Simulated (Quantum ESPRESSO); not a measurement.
**Si: phonon dispersion with PBEsol**

Crystal: Si.

```
Si
1.0
    -1.62691    1.62691    1.32033
     1.62691   -1.62691    1.32033
     1.62691    1.62691   -1.32033
Si
1
Direct
  0.00000 0.00000 0.00000
```

This isn't the form of Si at room conditions, which is diamond.

* Program: Quantum ESPRESSO 7.5
* Task: phonon dispersion
* Functional: PBEsol
* Potentials or basis: PseudoDojo 0.4.1 SR PBEsol standard
* Cutoff: 490 eV
* Density cutoff: 1959 eV
* k mesh: 14 × 14 × 14
* Occupations: cold, width 0.272 eV
* Spin: no spin polarisation
* Mixing beta: 0.5
* Most SCF iterations: 120
* SCF threshold: 2e-10 Ry
* q mesh: 2 × 2 × 2

```json
{"Relaxed volume": "14.08 Å³/atom", "Relaxed cell": "a = 2.660 Å, b = 2.660 Å, c = 2.660 Å, α = 104.26°, β = 104.26°, γ = 120.48°", "Space group after relaxing (to 0.05 Å)": "I4/mmm (No. 139)", "Pressure after relaxing": "0.0 GPa", "Band gap on the k mesh": "none (metal or under the smearing width)", "Highest phonon frequency": "310 cm⁻¹", "Most unstable mode": "164i cm⁻¹"}
```

Step by step:
```tsv
step	energy change (eV)	largest force (eV/Å)	pressure (GPa)	volume (Å³)
1	0.0000	0.0000	0.67	13.98
2	-0.0002	0.0000	0.34	14.03
3	-0.0003	0.0000	0.03	14.07
4	-0.0003	0.0000	-0.03	14.08
5	-0.0003	0.0000	-0.03	14.08
6	-0.0003	0.0000	-0.01	14.08
```

Final structure:
```xyz
1
Lattice="-1.6329 1.6329 1.3203 1.6329 -1.6329 1.3203 1.6329 1.6329 -1.3203" Properties=species:S:1:pos:R:3 pbc="T T T"
Si    0.0000    0.0000    0.0000
```

Levels at points of the mesh, in eV from the Fermi level:
| k point | band 1 | band 2 | band 3 | band 4 | band 5 |
| --- | --- | --- | --- | --- | --- |
| (0.00, 0.00, 0.00) | -14.72 | 9.47 | 9.98 | 9.98 | 12.82 |
| (0.00, 0.00, -0.50) | -8.58 | -7.43 | 9.02 | 11.48 | 11.65 |
| (0.00, -0.50, 0.00) | -6.46 | -6.08 | 4.73 | 6.25 | 6.47 |
| (-0.50, -0.50, -0.50) | -2.46 | -2.46 | -1.59 | 1.10 | 4.21 |

Phonon frequencies in cm⁻¹ (negative: imaginary):
```tsv
q point	frequencies
(0.000, 0.000, 0.000)	0 0 0
(0.000, 0.000, 0.438)	-161 70 304
(-0.375, 0.375, 0.500)	-45 245 271
(-0.292, 0.292, 0.292)	-108 209 242
(0.000, 0.000, 0.000)	0 0 0
(0.223, 0.223, -0.223)	95 95 269
(0.397, 0.397, -0.347)	165 234 236
(0.283, 0.283, 0.117)	124 197 230
(0.042, 0.458, 0.042)	90 124 287
(-0.276, 0.558, 0.276)	174 204 240
(0.000, 0.000, 0.500)	-164 71 310
(0.194, 0.194, 0.306)	131 195 220
```

Phonon frequencies at the corners of the path (cm⁻¹, interpolated; i marks imaginary ones):
```tsv
point	frequencies
Γ	0 0 0
X	164i 71 310
M	47 263 263
Z	148 243 243
P	175 175 216
N	85 120 290
Z1	148 243 243
```

It took 5.6 min on 1 thread of Intel(R) Xeon(R) Processor @ 2.50GHz (Skylake/Cascade Lake), with other jobs on the host, peak memory 0.09 GiB.

Caveat: some modes are imaginary.
